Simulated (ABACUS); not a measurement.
# HfCo (Pm-3m) in ABACUS: a series of runs, part 2 of 2

ABACUS 3.10.1.

## (3) Equation of state, PBE, collinear spin, ferromagnetic start, 15.20 Å³/atom (volume scaled by 0.96)

INPUT reads:

```
INPUT_PARAMETERS
suffix              HfCo
calculation         scf
basis_type          lcao
pseudo_dir          ./
orbital_dir         ./
symmetry            1
dft_functional      pbe
ecutwfc             100
pseudo_rcut         10
nspin               2
nbands              20
ks_solver           genelpa
smearing_method     fd
smearing_sigma      0.00367493
scf_thr             1e-07
scf_nmax            100
mixing_type         broyden
mixing_beta         0.4
cal_force           1
cal_stress          1
out_mul             1
```

STRU reads:

```
ATOMIC_SPECIES
Hf 178.4900 Hf.upf
Co 58.9332 Co.upf

NUMERICAL_ORBITAL
Hf_confined-atom_8au_3s2p2d1f.orb
Co_confined-atom_7au_3s2p2d1f.orb

LATTICE_CONSTANT
1.8897261246

LATTICE_VECTORS
3.1212380013 0.0000000000 0.0000000000
0.0000000000 3.1212380013 0.0000000000
0.0000000000 0.0000000000 3.1212380013

ATOMIC_POSITIONS
Direct

Hf
0.0
1
0.5000000000 0.5000000000 0.5000000000 1 1 1 mag 0

Co
0.0
1
0.0000000000 0.0000000000 0.0000000000 1 1 1 mag 2
```

KPT reads:

```
K_POINTS
0
Gamma
8 8 8 0 0 0
```

Potentials or basis: PseudoDojo NC SR 0.4.1 PBE standard, DZP LCAO (the cutoffs set its grid).

Command:

```
$ OMP_NUM_THREADS=1 mpirun -np 4 abacus > log
```

Wall time 25 s (4 MPI ranks of AMD EPYC 7B13 (Zen 3), shared host); peak memory 0.52 GiB.

Results (log left out):

```yaml
Free_energy: -5700.0779 eV
Pressure: 5.8 GPa
Band_gap_on_the_k_mesh: none (metal or under the smearing width)
Net_moment: 0.00 μB per cell
Absolute_moment: 0.00 μB per cell
Mulliken_charges: Hf +0.38; Co -0.38 e
```

Caveat: the atomic orbitals were generated for these runs and aren't a published set; Mulliken charges move with the basis; the starting moments collapsed, and a magnetic state may lie lower; the basis of atomic orbitals isn't converged, which shifts pressures, moduli and gaps.

## (4) Equation of state, PBE, collinear spin, ferromagnetic start, 15.52 Å³/atom (volume scaled by 0.98)

INPUT is that of step 3.

Changes to STRU since step 3:

```diff
@@ -12,5 +12,5 @@
 LATTICE_VECTORS
-3.1212380013 0.0000000000 0.0000000000
-0.0000000000 3.1212380013 0.0000000000
-0.0000000000 0.0000000000 3.1212380013
+3.1427644608 0.0000000000 0.0000000000
+0.0000000000 3.1427644608 0.0000000000
+0.0000000000 0.0000000000 3.1427644608
```

KPT is that of step 3.

Command:

```
$ OMP_NUM_THREADS=1 mpirun -np 4 abacus > log
```

Wall time 24 s (4 MPI ranks of AMD EPYC 7B13 (Zen 3), shared host); peak memory 0.52 GiB.

It converged, with:

```
Free energy            : -5700.0933 eV
Pressure               : 2.1 GPa
Band gap on the k mesh : none (metal or under the smearing width)
Net moment             : 0.00 μB per cell
Absolute moment        : 0.00 μB per cell
Mulliken charges       : Hf +0.38; Co -0.38 e
```

Caveat: the atomic orbitals were generated for these runs and aren't a published set; Mulliken charges move with the basis; the starting moments collapsed, and a magnetic state may lie lower; the basis of atomic orbitals isn't converged, which shifts pressures, moduli and gaps.

## (5) Equation of state, PBE, collinear spin, ferromagnetic start, 15.84 Å³/atom

INPUT is that of step 4.

Changes to STRU since step 4:

```diff
@@ -12,5 +12,5 @@
 LATTICE_VECTORS
-3.1427644608 0.0000000000 0.0000000000
-0.0000000000 3.1427644608 0.0000000000
-0.0000000000 0.0000000000 3.1427644608
+3.1640000000 0.0000000000 0.0000000000
+0.0000000000 3.1640000000 0.0000000000
+0.0000000000 0.0000000000 3.1640000000
```

KPT is that of step 4.

Command:

```
$ OMP_NUM_THREADS=1 mpirun -np 4 abacus > log
```

Wall time 26 s (4 MPI ranks of AMD EPYC 7B13 (Zen 3), shared host); peak memory 0.52 GiB.

Results (log left out):

| Item | Value |
| --- | --- |
| Free energy | -5700.0947 eV |
| Pressure | -1.3 GPa |
| Band gap on the k mesh | none (metal or under the smearing width) |
| Net moment | 0.00 μB per cell |
| Absolute moment | 0.00 μB per cell |
| Mulliken charges | Hf +0.38; Co -0.38 e |

Caveat: the atomic orbitals were generated for these runs and aren't a published set; Mulliken charges move with the basis; the starting moments collapsed, and a magnetic state may lie lower; the basis of atomic orbitals isn't converged, which shifts pressures, moduli and gaps.

## (6) Equation of state, PBE, collinear spin, ferromagnetic start, 16.15 Å³/atom (volume scaled by 1.02)

INPUT is that of step 5.

Changes to STRU since step 5:

```diff
@@ -12,5 +12,5 @@
 LATTICE_VECTORS
-3.1640000000 0.0000000000 0.0000000000
-0.0000000000 3.1640000000 0.0000000000
-0.0000000000 0.0000000000 3.1640000000
+3.1849542530 0.0000000000 0.0000000000
+0.0000000000 3.1849542530 0.0000000000
+0.0000000000 0.0000000000 3.1849542530
```

KPT is that of step 5.

Potentials or basis: PseudoDojo NC SR 0.4.1 PBE standard, DZP LCAO (the cutoffs set its grid).

Command:

```
$ OMP_NUM_THREADS=1 mpirun -np 4 abacus > log
```

Run time: 25 s. Hardware: 4 MPI ranks of AMD EPYC 7B13 (Zen 3), shared host; peak memory 0.52 GiB.

Results (log left out):

```
Free energy            : -5700.0837 eV
Pressure               : -4.3 GPa
Band gap on the k mesh : none (metal or under the smearing width)
Net moment             : 0.05 μB per cell
Absolute moment        : 0.07 μB per cell
Site moments           : Hf -0.01; Co +0.06 μB
Mulliken charges       : Hf +0.38; Co -0.38 e
```

Caveat: the atomic orbitals were generated for these runs and aren't a published set; Mulliken charges move with the basis; the basis of atomic orbitals isn't converged, which shifts pressures, moduli and gaps.

## (7) Equation of state, PBE, collinear spin, ferromagnetic start, 16.47 Å³/atom (volume scaled by 1.04)

INPUT is that of step 6.

Changes to STRU since step 6:

```diff
@@ -12,5 +12,5 @@
 LATTICE_VECTORS
-3.1849542530 0.0000000000 0.0000000000
-0.0000000000 3.1849542530 0.0000000000
-0.0000000000 0.0000000000 3.1849542530
+3.2056363537 0.0000000000 0.0000000000
+0.0000000000 3.2056363537 0.0000000000
+0.0000000000 0.0000000000 3.2056363537
```

KPT is that of step 6.

Command:

```
$ OMP_NUM_THREADS=1 mpirun -np 4 abacus > log
```

It took 28 s on 4 MPI ranks of AMD EPYC 7B13 (Zen 3), shared host; peak memory 0.52 GiB.

Results (log left out):

- Free energy: -5700.0612 eV
- Pressure: -7.0 GPa
- Band gap on the k mesh: none (metal or under the smearing width)
- Net moment: 0.00 μB per cell
- Absolute moment: 0.00 μB per cell
- Mulliken charges: Hf +0.37; Co -0.37 e

Caveat: the atomic orbitals were generated for these runs and aren't a published set; Mulliken charges move with the basis; the starting moments collapsed, and a magnetic state may lie lower; the basis of atomic orbitals isn't converged, which shifts pressures, moduli and gaps.

## (8) Equation of state, PBE, collinear spin, ferromagnetic start, 16.79 Å³/atom (volume scaled by 1.06)

INPUT is that of step 7.

Changes to STRU since step 7:

```diff
@@ -12,5 +12,5 @@
 LATTICE_VECTORS
-3.2056363537 0.0000000000 0.0000000000
-0.0000000000 3.2056363537 0.0000000000
-0.0000000000 0.0000000000 3.2056363537
+3.2260549701 0.0000000000 0.0000000000
+0.0000000000 3.2260549701 0.0000000000
+0.0000000000 0.0000000000 3.2260549701
```

KPT is that of step 7.

Command:

```
$ OMP_NUM_THREADS=1 mpirun -np 4 abacus > log
```

It took 22 s on 4 MPI ranks of AMD EPYC 7B13 (Zen 3), shared host; peak memory 0.52 GiB.

The run converged. Its results:

| Quantity | Value |
| --- | --- |
| Free energy | -5700.0282 eV |
| Pressure | -9.5 GPa |
| Band gap on the k mesh | none (metal or under the smearing width) |
| Net moment | 0.00 μB per cell |
| Absolute moment | 0.00 μB per cell |
| Mulliken charges | Hf +0.37; Co -0.37 e |

Caveat: the atomic orbitals were generated for these runs and aren't a published set; Mulliken charges move with the basis; the starting moments collapsed, and a magnetic state may lie lower; the basis of atomic orbitals isn't converged, which shifts pressures, moduli and gaps.

## (9) Equation of state, PBE, collinear spin, ferromagnetic start

Potentials or basis: PseudoDojo NC SR 0.4.1 PBE standard, DZP LCAO (the cutoffs set its grid).

This step only gathers the single runs of the series.

What came out:

```yaml
Equilibrium_volume: 15.71 Å³/atom
Bulk_modulus: 165 GPa
Pressure_derivative_of_the_bulk_modulus: "4.0 (rough: it moves with the points fitted)"
```

Energy against volume, from the lowest point:
| volume (Å³/atom) | energy (meV/atom) |
| --- | --- |
| 14.887 | 23.87 |
| 15.204 | 8.38 |
| 15.520 | 0.68 |
| 15.837 | 0.00 |
| 16.154 | 5.51 |
| 16.471 | 16.74 |
| 16.787 | 33.23 |

Caveat: the atomic orbitals were generated for these runs and aren't a published set; the basis of atomic orbitals isn't converged, which shifts pressures, moduli and gaps.
